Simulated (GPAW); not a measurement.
# SiC (Moissanite) (P6_3mc) in GPAW: notebook

The runs below take SiC (Moissanite) through relaxation of cell and atoms, single point, with PW91, PW91+D4, PBE, RPBE, BLYP+D3(BJ).

Program: GPAW 26.7.0. These are calculated values, not measurements. Logs are shortened: lines on timing, memory, paths and dates and some standing lists are left out, and cuts for length are marked. The log counts tension as positive stress, the text compression.

**1. The crystal as given**

It takes space group P6_3mc (No. 186, hexagonal). The conventional cell has a = 3.076 Å, b = 3.076 Å, c = 5.048 Å, α = 90.00°, β = 90.00°, γ = 120.00°. Around Si (site symmetry 3m) lie 4 C at 1.87 to 1.94 Å. C (site symmetry 3m) has 4 Si at 1.87 to 1.94 Å as nearest neighbours.

**2. Relaxation of cell and atoms, PW91**

Contents of run.py:

```python
from ase import Atoms
from ase.filters import FrechetCellFilter
from ase.io import write
from ase.optimize import BFGS
from gpaw import GPAW, PW, setup_paths

setup_paths.insert(0, '.')

atoms = Atoms(['Si', 'Si', 'C', 'C'],
              cell=[[3.076, 0.0, 0.0],
                    [-1.538, 2.663894142, 0.0],
                    [0.0, 0.0, 5.048]],
              scaled_positions=[[0.6666666667, 0.3333333333, 0.5],
                                [0.3333333333, 0.6666666667, 0.0],
                                [0.6666666667, 0.3333333333, 0.885],
                                [0.3333333333, 0.6666666667, 0.385]],
              pbc=True)

calc = GPAW(mode=PW(800),
            xc='GGA_X_PW91+GGA_C_PW91',
            kpts={'size': (7, 7, 4), 'gamma': True},
            occupations={'name': 'fermi-dirac', 'width': 0.05},
            nbands=18,
            convergence={'density': 1e-06, 'energy': 1e-06, 'eigenstates': 1e-10},
            maxiter=150,
            txt='gpaw.txt')
atoms.calc = calc
opt = BFGS(FrechetCellFilter(atoms), trajectory='relax.traj', logfile='-')
done = opt.run(fmax=0.05, steps=40)
calc.write('gs.gpw')
write('result.traj', atoms)
print('Converged:', done)
print('Cell:', atoms.cell.cellpar().round(4))
print('Volume:', round(atoms.get_volume(), 4))
print(atoms.get_scaled_positions().round(5))
```

Potentials or basis: PAW data sets generated in the run's folder for this functional, pw.

Started as:

```
> gpaw-setup -f GGA_X_PW91+GGA_C_PW91 C Si
> OMP_NUM_THREADS=1 python run.py
```

gpaw.txt:

```text
__  _  _
 | _ |_)|_||  |
 |__||  | ||/\| - 26.7.0

Input parameters:
  mode=PW(ecut=800.0),
  convergence={'density': 1e-06, 'energy': 1e-06, 'eigenstates': 1e-10},
  kpts=MonkhorstPack(size=(7, 7, 4), gamma=True),
  maxiter=150,
  nbands=18,
  occupations=Occupations(name='fermi-dirac', width=0.05),
  xc=XC(name='GGA_X_PW91+GGA_C_PW91')

Diagonalizing LCAO Hamiltonian
Converting LCAO to pw mode

           C

           Si
        C

        Si

Atoms  # Å, Bohr magnetons
|   | symbol |         x |        y |        z |    initial magnetic moments |
|---|--------|-----------|----------|----------|-----------------------------|
| 0 |     Si |  1.538000 | 0.887965 | 2.524000 | ( 0.0000,  0.0000,  0.0000) |
| 1 |     Si | -0.000000 | 1.775929 | 0.000000 | ( 0.0000,  0.0000,  0.0000) |
| 2 |      C |  1.538000 | 0.887965 | 4.467480 | ( 0.0000,  0.0000,  0.0000) |
| 3 |      C | -0.000000 | 1.775929 | 1.943480 | ( 0.0000,  0.0000,  0.0000) |

Unit cell  # Å
| periodic |         x |        y |        z |  lengths |     angles |
|----------|-----------|----------|----------|----------|------------|
|      yes |  3.076000 | 0.000000 | 0.000000 | 3.076000 |  90.000000 |
|      yes | -1.538000 | 2.663894 | 0.000000 | 3.076000 |  90.000000 |
|      yes |  0.000000 | 0.000000 | 5.048000 | 5.048000 | 120.000000 |

Number of symmetries: 6
Symmetry operations  # r_c * U_cc + t_c -> r_c
|   | kind |            matrix            |
|---|------|------------------------------|
| 0 |  σ   |  1, 1, 0,  0,-1, 0,  0, 0, 1 |
| 1 |  E   |  1, 0, 0,  0, 1, 0,  0, 0, 1 |
| 2 |  C3  |  0, 1, 0, -1,-1, 0,  0, 0, 1 |
| 3 |  σ   |  0,-1, 0, -1, 0, 0,  0, 0, 1 |
| 4 |  σ   | -1, 0, 0,  1, 1, 0,  0, 0, 1 |
| 5 |  C3  | -1,-1, 0,  1, 0, 0,  0, 0, 1 |

BZ-sampling:
  Number of BZ points: 196
  Number of IBZ points: 28
[... 183 lines left out ...]
Gap: 2.663 eV
Transition (v -> c):
  (s=0, k=0, n=7, [0.00, 0.00, 0.00]) -> (s=0, k=22, n=8, [0.43, 0.29, 0.00])
Direct/indirect transitions are different
Direct gap: 4.155 eV
Transition at: (s=0, k=19, n=7, [0.43, 0.00, 0.00])

Stress tensor  # eV/Ang^3
|         x |         y |         z |
|-----------|-----------|-----------|
| -0.038245 |  0.000000 |  0.000000 |
|  0.000000 | -0.038245 | -0.000000 |
|  0.000000 | -0.000000 | -0.007558 |

Forces  # eV/Ang
|        x |       y |        z |
|----------|---------|----------|
|  0.00000 | 0.00000 |  0.76506 |  # Si   0
| -0.00000 | 0.00000 |  0.76506 |  # Si   1
| -0.00000 | 0.00000 | -0.76334 |  # C    2
|  0.00000 | 0.00000 | -0.76335 |  # C    3

Interpolating wave functions to new cell

           C

           Si
        C

        Si

Atoms  # Å, Bohr magnetons
|   | symbol |         x |        y |        z |    initial magnetic moments |
|---|--------|-----------|----------|----------|-----------------------------|
| 0 |     Si |  1.540174 | 0.889220 | 2.535637 | ( 0.0000,  0.0000,  0.0000) |
| 1 |     Si | -0.000000 | 1.778440 | 0.010933 | ( 0.0000,  0.0000,  0.0000) |
| 2 |      C |  1.540174 | 0.889220 | 4.457819 | ( 0.0000,  0.0000,  0.0000) |
| 3 |      C | -0.000000 | 1.778440 | 1.933115 | ( 0.0000,  0.0000,  0.0000) |

Unit cell  # Å
| periodic |         x |         y |        z |  lengths |     angles |
|----------|-----------|-----------|----------|----------|------------|
|      yes |  3.080348 | -0.000000 | 0.000000 | 3.080348 |  90.000000 |
|      yes | -1.540174 |  2.667660 | 0.000000 | 3.080348 |  90.000000 |
|      yes | -0.000000 |  0.000000 | 5.049409 | 5.049409 | 120.000000 |

Number of symmetries: 6
Symmetry operations  # r_c * U_cc + t_c -> r_c
|   | kind |            matrix            |
|---|------|------------------------------|
| 0 |  σ   |  1, 1, 0,  0,-1, 0,  0, 0, 1 |
| 1 |  E   |  1, 0, 0,  0, 1, 0,  0, 0, 1 |
| 2 |  C3  |  0, 1, 0, -1,-1, 0,  0, 0, 1 |
| 3 |  σ   |  0,-1, 0, -1, 0, 0,  0, 0, 1 |
| 4 |  σ   | -1, 0, 0,  1, 1, 0,  0, 0, 1 |
| 5 |  C3  | -1,-1, 0,  1, 0, 0,  0, 0, 1 |

BZ-sampling:
  Number of BZ points: 196
  Number of IBZ points: 28
[... 210 lines left out ...]
        Si

Atoms  # Å, Bohr magnetons
|   | symbol |         x |        y |        z |    initial magnetic moments |
|---|--------|-----------|----------|----------|-----------------------------|
| 0 |     Si |  1.543718 | 0.891266 | 2.552517 | ( 0.0000,  0.0000,  0.0000) |
| 1 |     Si | -0.000000 | 1.782532 | 0.024853 | ( 0.0000,  0.0000,  0.0000) |
| 2 |      C |  1.543718 | 0.891266 | 4.449169 | ( 0.0000,  0.0000,  0.0000) |
| 3 |      C | -0.000000 | 1.782532 | 1.921506 | ( 0.0000,  0.0000,  0.0000) |

Unit cell  # Å
| periodic |         x |        y |         z |  lengths |     angles |
|----------|-----------|----------|-----------|----------|------------|
|      yes |  3.087436 | 0.000000 |  0.000000 | 3.087436 |  90.000000 |
|      yes | -1.543718 | 2.673798 | -0.000000 | 3.087436 |  90.000000 |
|      yes |  0.000000 | 0.000000 |  5.055328 | 5.055328 | 120.000000 |

Number of symmetries: 6
Symmetry operations  # r_c * U_cc + t_c -> r_c
|   | kind |            matrix            |
|---|------|------------------------------|
| 0 |  σ   |  1, 1, 0,  0,-1, 0,  0, 0, 1 |
| 1 |  E   |  1, 0, 0,  0, 1, 0,  0, 0, 1 |
| 2 |  C3  |  0, 1, 0, -1,-1, 0,  0, 0, 1 |
| 3 |  σ   |  0,-1, 0, -1, 0, 0,  0, 0, 1 |
| 4 |  σ   | -1, 0, 0,  1, 1, 0,  0, 0, 1 |
| 5 |  C3  | -1,-1, 0,  1, 0, 0,  0, 0, 1 |

BZ-sampling:
  Number of BZ points: 196
  Number of IBZ points: 28
[... 211 lines left out ...]
        Si

Atoms  # Å, Bohr magnetons
|   | symbol |         x |        y |        z |    initial magnetic moments |
|---|--------|-----------|----------|----------|-----------------------------|
| 0 |     Si |  1.544313 | 0.891610 | 2.553489 | ( 0.0000,  0.0000,  0.0000) |
| 1 |     Si | -0.000000 | 1.783219 | 0.024000 | ( 0.0000,  0.0000,  0.0000) |
| 2 |      C |  1.544313 | 0.891610 | 4.453244 | ( 0.0000,  0.0000,  0.0000) |
| 3 |      C | -0.000000 | 1.783219 | 1.923754 | ( 0.0000,  0.0000,  0.0000) |

Unit cell  # Å
| periodic |         x |        y |         z |  lengths |     angles |
|----------|-----------|----------|-----------|----------|------------|
|      yes |  3.088626 | 0.000000 | -0.000000 | 3.088626 |  90.000000 |
|      yes | -1.544313 | 2.674829 |  0.000000 | 3.088626 |  90.000000 |
|      yes |  0.000000 | 0.000000 |  5.058978 | 5.058978 | 120.000000 |

Number of symmetries: 6
Symmetry operations  # r_c * U_cc + t_c -> r_c
|   | kind |            matrix            |
|---|------|------------------------------|
| 0 |  σ   |  1, 1, 0,  0,-1, 0,  0, 0, 1 |
| 1 |  E   |  1, 0, 0,  0, 1, 0,  0, 0, 1 |
| 2 |  C3  |  0, 1, 0, -1,-1, 0,  0, 0, 1 |
| 3 |  σ   |  0,-1, 0, -1, 0, 0,  0, 0, 1 |
| 4 |  σ   | -1, 0, 0,  1, 1, 0,  0, 0, 1 |
| 5 |  C3  | -1,-1, 0,  1, 0, 0,  0, 0, 1 |

BZ-sampling:
  Number of BZ points: 196
  Number of IBZ points: 28
[... 180 lines left out ...]
Gap: 2.621 eV
Transition (v -> c):
  (s=0, k=0, n=7, [0.00, 0.00, 0.00]) -> (s=0, k=22, n=8, [0.43, 0.29, 0.00])
Direct/indirect transitions are different
Direct gap: 4.006 eV
Transition at: (s=0, k=19, n=7, [0.43, 0.00, 0.00])

Stress tensor  # eV/Ang^3
|         x |         y |         z |
|-----------|-----------|-----------|
| -0.008960 |  0.000000 |  0.000000 |
| -0.000000 | -0.008960 |  0.000000 |
|  0.000000 |  0.000000 | -0.016723 |

Forces  # eV/Ang
|        x |       y |        z |
|----------|---------|----------|
| -0.00000 | 0.00000 | -0.04373 |  # Si   0
|  0.00000 | 0.00000 | -0.04373 |  # Si   1
| -0.00000 | 0.00000 |  0.04306 |  # C    2
|  0.00000 | 0.00000 |  0.04306 |  # C    3

Interpolating wave functions to new cell

           C

           Si
        C

        Si

Atoms  # Å, Bohr magnetons
|   | symbol |         x |        y |        z |    initial magnetic moments |
|---|--------|-----------|----------|----------|-----------------------------|
| 0 |     Si |  1.547654 | 0.893538 | 2.561232 | ( 0.0000,  0.0000,  0.0000) |
| 1 |     Si | -0.000000 | 1.787076 | 0.022773 | ( 0.0000,  0.0000,  0.0000) |
| 2 |      C |  1.547654 | 0.893538 | 4.470300 | ( 0.0000,  0.0000,  0.0000) |
| 3 |      C | -0.000000 | 1.787076 | 1.931841 | ( 0.0000,  0.0000,  0.0000) |

Unit cell  # Å
| periodic |         x |         y |        z |  lengths |     angles |
|----------|-----------|-----------|----------|----------|------------|
|      yes |  3.095307 | -0.000000 | 0.000000 | 3.095307 |  90.000000 |
|      yes | -1.547654 |  2.680615 | 0.000000 | 3.095307 |  90.000000 |
|      yes |  0.000000 |  0.000000 | 5.076917 | 5.076917 | 120.000000 |

Number of symmetries: 6
Symmetry operations  # r_c * U_cc + t_c -> r_c
|   | kind |            matrix            |
|---|------|------------------------------|
| 0 |  σ   |  1, 1, 0,  0,-1, 0,  0, 0, 1 |
| 1 |  E   |  1, 0, 0,  0, 1, 0,  0, 0, 1 |
| 2 |  C3  |  0, 1, 0, -1,-1, 0,  0, 0, 1 |
| 3 |  σ   |  0,-1, 0, -1, 0, 0,  0, 0, 1 |
| 4 |  σ   | -1, 0, 0,  1, 1, 0,  0, 0, 1 |
| 5 |  C3  | -1,-1, 0,  1, 0, 0,  0, 0, 1 |

BZ-sampling:
  Number of BZ points: 196
  Number of IBZ points: 28
[... 188 lines left out ...]
Stress tensor  # eV/Ang^3
|         x |         y |         z |
|-----------|-----------|-----------|
| -0.000349 |  0.000000 |  0.000000 |
| -0.000000 | -0.000349 |  0.000000 |
|  0.000000 |  0.000000 | -0.001859 |

Forces  # eV/Ang
|        x |        y |        z |
|----------|----------|----------|
| -0.00000 |  0.00000 |  0.01398 |  # Si   0
|  0.00000 |  0.00000 |  0.01398 |  # Si   1
|  0.00000 | -0.00000 | -0.01458 |  # C    2
|  0.00000 | -0.00000 | -0.01458 |  # C    3

# Writing to gs.gpw (mode='')
```

Run time: 98 s. Hardware: 1 thread of Arm Neoverse V2, shared host; peak memory 0.23 GiB.

What came out:

- Free energy: -30.0474 eV
- Relaxed volume: 10.53 Å³/atom
- Relaxed cell: a = 3.095 Å, b = 3.095 Å, c = 5.077 Å, α = 90.00°, β = 90.00°, γ = 120.00°
- Space group after relaxing (to 0.05 Å): P6_3mc (No. 186)
- Energy gained by relaxing: 12.0 meV/atom
- Ionic steps: 5
- Pressure after relaxing: 0.1 GPa
- Largest force after relaxing: 0.015 eV/Å
- Band gap on the k mesh: 2.65 eV, indirect (least direct gap 4.01 eV)

Forces on the atoms (eV/Å):
```
Si   0.000  0.000  0.014
Si   0.000  0.000  0.014
C    0.000  0.000 -0.015
C    0.000  0.000 -0.015
```

Stress tensor (GPa, compression positive):
```
0.06 0.00 0.00
0.00 0.06 0.00
0.00 0.00 0.30
```

Step by step:
| step | energy change (eV) | largest force (eV/Å) | pressure (GPa) | volume (Å³) |
| --- | --- | --- | --- | --- |
| 1 | 0.0000 | 0.7651 | 4.49 | 41.36 |
| 2 | -0.0299 | 0.4141 | 3.57 | 41.49 |
| 3 | -0.0442 | 0.0786 | 2.18 | 41.73 |
| 4 | -0.0454 | 0.0437 | 1.85 | 41.79 |
| 5 | -0.0481 | 0.0146 | 0.14 | 42.12 |

Final structure:
```yaml
crystal:
  lattice:
    - [3.09531, 0.00000, 0.00000]
    - [-1.54765, 2.68061, 0.00000]
    - [0.00000, 0.00000, 5.07692]
  atoms:
    - { symbol: Si, position: [0.66667, 0.33333, 0.50449] }
    - { symbol: Si, position: [0.33333, 0.66667, 0.00449] }
    - { symbol: C, position: [0.66667, 0.33333, 0.88051] }
    - { symbol: C, position: [0.33333, 0.66667, 0.38051] }
```

Levels at points of the mesh, in eV from the valence-band top:
```
           k point  band 6  band 7  band 8  band 9  band 10  band 11
(0.00, 0.00, 0.00)   -0.10    0.00    0.00    4.66     6.06     6.56
(0.00, 0.00, 0.50)   -0.71   -0.71   -0.71    5.75     5.75     7.26
```

Caveat: the real-space grid changes only in steps as the cell moves; an odd mesh through Γ misses points on the zone boundary, where band edges often lie. Zero-point motion and thermal expansion aren't in these numbers.

(Continued in part 2 of 3.)
